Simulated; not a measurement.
# ScS: pressure and energy less free atoms against volume per atom

All results are calculated. Periodic Kohn-Sham DFT of a crystal at fixed atoms; pressure and stress are positive in compression; the energy is the free energy less that of spherical unpolarised free atoms; site moments are those in the method's own spheres, positive along +z.

Cell of the first row (space group Fm-3m, No. 225):
```
cell vectors (Å)
   0.0000     2.5560     2.5560
   2.5560     0.0000     2.5560
   2.5560     2.5560     0.0000
atoms (fractions of the cell vectors)
Sc  0.50000  0.50000  0.50000
S   0.00000  0.00000  0.00000
```

Settings of every row: method all-electron LAPW; functional PBE; relativity scalar; k mesh 11x11x11; filling fermi-dirac; smearing width 0.05 eV; basis error target 0.25 meV/atom; nucleus gaussian.

Atom start moment: 0 on all atoms.

Limits: the cell comes from a prototype or a list of computed structures and needn't be the stable phase.

| row | volume per atom (Å³) | pressure (GPa) | energy less free atoms (eV/atom) |
| --- | --- | --- | --- |
| 1 | 16.698 | 7.006 | -6.1926 |
| 2 | 17.222 | 3.276 | -6.2093 |
| 3 | 17.755 | ? | ? |
| 4 | 18.287 | -2.728 | -6.21 |
| 5 | 18.82 | -5.085 | -6.1969 |

Question: what pressure and energy less free atoms should row 3 give?

Worked fit of pressure. Take u = (V_r/V)^(2/3) − 1 with V_r = 17.755 Å³ an atom, which is twice the finite (Eulerian) strain; such expansions in the strain, on which the Birch-Murnaghan equation of state is built, carry the rest volume and the bulk modulus. The shown rows have u = 0.04177, 0.02053, -0.01949, -0.03809. Least squares give pressure = 0.0322 + 149.839 × u + 408.59 × u² GPa; a straight line predicts inner rows, each left out in turn, worse (root mean square 0.38 against 0.012 GPa). The rows lie off it by 0.002, -0.005, 0.005, -0.003 (root mean square 0.004 GPa). The pressure vanishes at u = -0.0002, or V = 17.76 Å³ an atom, and there the bulk modulus at fixed shape and fractions is B = −V dP/dV = (2/3)(1 + u) dP/du = 99.8 GPa. The withheld row has u = 0, so the fit gives 0.0322 + 149.839 × (0) + 408.59 × (0)² = 0.032 GPa.

The calculation gave 0.036 GPa. The fit lies 0.004 GPa (11 % of the value, 0.033 % of the column's range) below it; its largest miss of a shown row is 0.005 GPa.

Worked fit of energy less free atoms. Take u = (V_r/V)^(2/3) − 1 with V_r = 17.755 Å³ an atom, which is twice the finite (Eulerian) strain; such expansions in the strain, on which the Birch-Murnaghan equation of state is built, carry the rest volume and the bulk modulus. The shown rows have u = 0.04177, 0.02053, -0.01949, -0.03809. Least squares give energy less free atoms = −6.21464 + 0.0074 × u + 12.443 × u² eV/atom; a straight line predicts inner rows, each left out in turn, worse (root mean square 0.011 against 0.00014 eV/atom). The rows lie off it by 0.0000, -0.0001, 0.0001, 0.0000. Its lowest point lies at u = -0.0003, or V = 17.76 Å³ an atom, and the curvature there gives the bulk modulus at fixed shape and fractions, B = (4/9)(1 + u)² E″(u)/V = 99.7 GPa. The withheld row has u = 0, so the fit gives −6.21464 + 0.0074 × (0) + 12.443 × (0)² = -6.2146 eV/atom.

The calculation gave -6.2146 eV/atom. The fit meets it to the printed digit.

Run times: 5 timed runs behind this (inputs of 2 atoms) took 6.8 to 10 s of wall time each (median 7.1 s), on one thread (processor not recorded). The program was a development build.
